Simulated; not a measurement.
NbIr, one cell by several methods

```xyz
2
Lattice="2.8480 0.0000 0.0000 0.0000 2.8480 0.0000 0.0000 0.0000 3.8244" Properties=species:S:1:pos:R:3 pbc="T T T"
Nb    1.4240    1.4240    1.9122
Ir    0.0000    0.0000    0.0000
```

Atoms are numbered in the order listed.

The geometry is COD entry 2310164, unchecked; take it as a test cell. The listed cell was then made from it by scaling, straining or moving an atom.

Spin–orbit coupling is left out, though it moves levels of the heavy atoms by tenths of an eV or more.

Levels of theory: DFT, LDA, PAW with the program's default frozen-core files, scalar-relativistic; DFT, LDA, all-electron PAW with datasets made for the crystal, scalar-relativistic; DFT, LDA, all-electron LAPW, scalar-relativistic.

For PAW: a Γ-centred 14×14×11 k mesh, Fermi–Dirac smearing of 0.08 eV, cutoff 420 eV, no spin polarisation; the PAW files were made with PBE, and the program remakes their frozen cores for this functional. The crystal-made all-electron datasets (AE datasets) take a cutoff of 260 eV at this cell. LAPW targets a basis error of 0.25 meV/atom. The runs share mesh, smearing and spin set-up. Plane-wave (PAW) pressures include the program's estimate of the Pulay term.

Stress and pressure are positive in compression.

Spin–orbit coupling is left out, which moves gradients at and beside heavy atoms by some per cent and at worst by a factor of two.

In a metal, gradients converge slowly with the k mesh: the values move by tens of per cent from one mesh to another, at times in sign, so only the comparison on one mesh counts.

| quantity | PAW | AE datasets | LAPW |
| --- | --- | --- | --- |
| pressure (GPa) | -3.84 | -3.81 | -3.81 |
| stress xx (GPa) | -4.82 | -4.80 | -4.81 |
| stress zz (GPa) | -1.86 | -1.83 | -1.83 |
| field gradient Vzz at Nb1 (10²¹ V/m²) | -0.90 | -0.93 | – |
| field gradient Vzz at Ir2 (10²¹ V/m²) | 5.02 | 5.09 | – |

PAW's pressure differs from the LAPW value by -0.02 GPa.

Time and hardware: 3 timed runs behind this (inputs of 2 atoms) needed 4.5 to 52 s of wall time each, on one thread of AMD EPYC 9R45 (Zen 5). Launch command: `dft run input.yaml --threads 1 --pin off --max-ram 3072MiB --backend cpu --events-out ev --progress --plain --runs-dir out`. The hosts were shared, so the times are rough. The program was a development build.
